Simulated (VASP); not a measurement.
Set up this calculation in VASP 6.6.1, as the native input.

```yaml
Task: single point
Functional: r2SCAN
Potentials_or_basis: VASP PAW PBE potentials, release 64 (Sr_sv, Fe, O)
Cutoff: 520 eV
k_mesh: 7 × 7 × 7
Occupations: fermi-dirac, width 0.05 eV
Spin: collinear spin, ferromagnetic start
Starting_moments: "[0.0, 3.0, 0.0, 0.0, 0.0] μB"
Further_INCAR_settings: ALGO = Normal; EDIFF = 1e-07; NBANDS = 30
```

The structure of SrFeO3 lies in POSCAR:

```
SrFeO3
1.0
    3.8288137933      0.0000000000      0.0000000000
    0.0000000000      3.8288137933      0.0000000000
    0.0000000000      0.0000000000      3.8288137933
Sr Fe O
1 1 3
Direct
    0.0000000000      0.0000000000      0.0000000000
    0.5000000000      0.5000000000      0.5000000000
    0.5000000000      0.5000000000      0.0000000000
    0.5000000000      0.0000000000      0.5000000000
    0.0000000000      0.5000000000      0.5000000000
```

The cell is a database's computed one.

These files were run (other wordings do the same):

INCAR

```
PREC     = Accurate       # precision mode
ENCUT    = 520            # plane-wave cutoff, eV
EDIFF    = 1E-7           # SCF threshold, eV
ISMEAR   = -1             # smearing method
SIGMA    = 0.05           # smearing width, eV
LREAL    = False          # projectors in reciprocal space
LASPH    = True           # aspherical terms in the spheres
NELM     = 120            # most SCF steps
ALGO     = Normal         # electronic algorithm
ISIF     = 2              # what is computed and relaxed
LWAVE    = False          # write WAVECAR
LCHARG   = False          # write CHGCAR
ISPIN    = 2              # spin polarisation
MAGMOM   = 0 3 0 0 0      # initial moments
LORBIT   = 11             # projections on sites
LMAXMIX  = 4              # l up to which the mixer works
METAGGA  = R2SCAN         # meta-GGA
LMIXTAU  = True         
NBANDS   = 30             # bands
```

KPOINTS

```
regular mesh
0
Gamma
  7 7 7
```

Potentials or basis: VASP PAW PBE potentials, release 64 (Sr_sv, Fe, O).

Launch:

```sh
$ cat potpaw_PBE.64/Sr_sv/POTCAR potpaw_PBE.64/Fe/POTCAR potpaw_PBE.64/O/POTCAR > POTCAR
$ mpirun -np 1 vasp_std > vasp.out
```

It gave:

```
Pressure                                              : 0.6 GPa
Band gap on the k mesh                                : none (metal or under the smearing width)
Net moment                                            : 3.90 μB per cell
Site moments                                          : Sr +0.01; Fe +3.35; O +0.13 μB
Valence electrons inside the program's atomic spheres : Sr 8.09; Fe 7.08; O 5.04
```

Caveat: the PAW data sets were made with another functional, which shifts forces and pressure a little; a cell with one magnetic atom can't hold antiferromagnetic order, which such compounds often take; semilocal functionals often make such compounds metallic where correlation or magnetic order opens a gap, which also shifts bond lengths.

Wall time 2.4 min on 1 thread of Intel(R) Xeon(R) 6975P-C (Granite Rapids), on a shared host, peak memory 0.21 GiB.
